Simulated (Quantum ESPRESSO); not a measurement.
Crystal: ZrO2.

```
CELL_PARAMETERS angstrom
5.14870 0.00000 0.00000
0.00000 5.20230 0.00000
-0.84776 0.00000 5.25516
ATOMIC_POSITIONS crystal
Zr 0.27620 0.46030 0.70900
Zr 0.72380 0.96030 0.79100
Zr 0.72380 0.53970 0.29100
Zr 0.27620 0.03970 0.20900
O 0.06940 0.16850 0.84630
O 0.93060 0.66850 0.65370
O 0.93060 0.83150 0.15370
O 0.06940 0.33150 0.34630
O 0.44900 0.74410 0.97920
O 0.55100 0.24410 0.52080
O 0.55100 0.25590 0.02080
O 0.44900 0.75590 0.47920
```

| Item | Value |
| --- | --- |
| Program | Quantum ESPRESSO 7.5 |
| Task | single point |
| Functional | PBE |
| Potentials or basis | SSSP 1.3 efficiency PBE |
| Cutoff | 748 eV |
| Density cutoff | 5987 eV |
| k mesh | 5 × 5 × 5 |
| Occupations | fermi-dirac, width 0.05 eV |
| Spin | no spin polarisation |

On this cell: pressure 4.4 GPa; largest force 0.140 eV/Å; band gap on the k mesh 3.69 eV, indirect (least direct gap 3.74 eV).

The same run follows on a disturbed copy (atoms moved at random, drawn with an rms of 0.05 Å):

```
CELL_PARAMETERS angstrom
5.14870 0.00000 0.00000
0.00000 5.20230 0.00000
-0.84776 0.00000 5.25516
ATOMIC_POSITIONS crystal
Zr 0.27209 0.46094 0.70766
Zr 0.72466 0.95978 0.78699
Zr 0.73566 0.54447 0.29032
Zr 0.27946 0.03798 0.20890
O 0.06237 0.15917 0.84232
O 0.92925 0.66522 0.65365
O 0.92736 0.84025 0.15603
O 0.06389 0.32970 0.34891
O 0.45815 0.75296 0.98770
O 0.55011 0.24035 0.51975
O 0.54967 0.25014 0.02449
O 0.45197 0.75389 0.48110
```

What does the disturbed cell give?

The energy moves by +14.5 meV/atom; pressure 5.4 GPa; largest force 1.334 eV/Å; band gap on the k mesh 3.83 eV, indirect (least direct gap 3.87 eV).

Forces on the atoms (eV/Å):
```
Zr   0.591 -0.431  0.408
Zr  -0.719  0.173  0.144
Zr  -1.159 -0.276 -0.258
Zr   0.170  0.154  0.217
O    0.894  0.817 -0.007
O    0.341 -0.098  0.261
O    0.492 -0.216  0.208
O    0.570 -0.116 -0.093
O   -0.571 -0.990 -0.688
O   -0.249  0.168  0.124
O   -0.056  0.867 -0.300
O   -0.304 -0.053 -0.015
```

Stress tensor (GPa, compression positive):
```
 6.40 -0.21 -0.05
-0.21  5.76 -0.31
-0.05 -0.31  4.10
```

Caveats: an odd mesh through Γ misses points on the zone boundary, where band edges often lie.

Cost: of two timed runs behind this (PBE single point; inputs of 12 atoms), the shorter took 1.9 min of wall time and the longer 3 min, on 2 MPI ranks of Intel Xeon 6975P-C (Granite Rapids). Launch command of the longer: `OMP_NUM_THREADS=1 mpirun -n 2 pw.x -nk 2 -in pw.in > pw.out`. The hosts were shared with other jobs, which can slow a run.
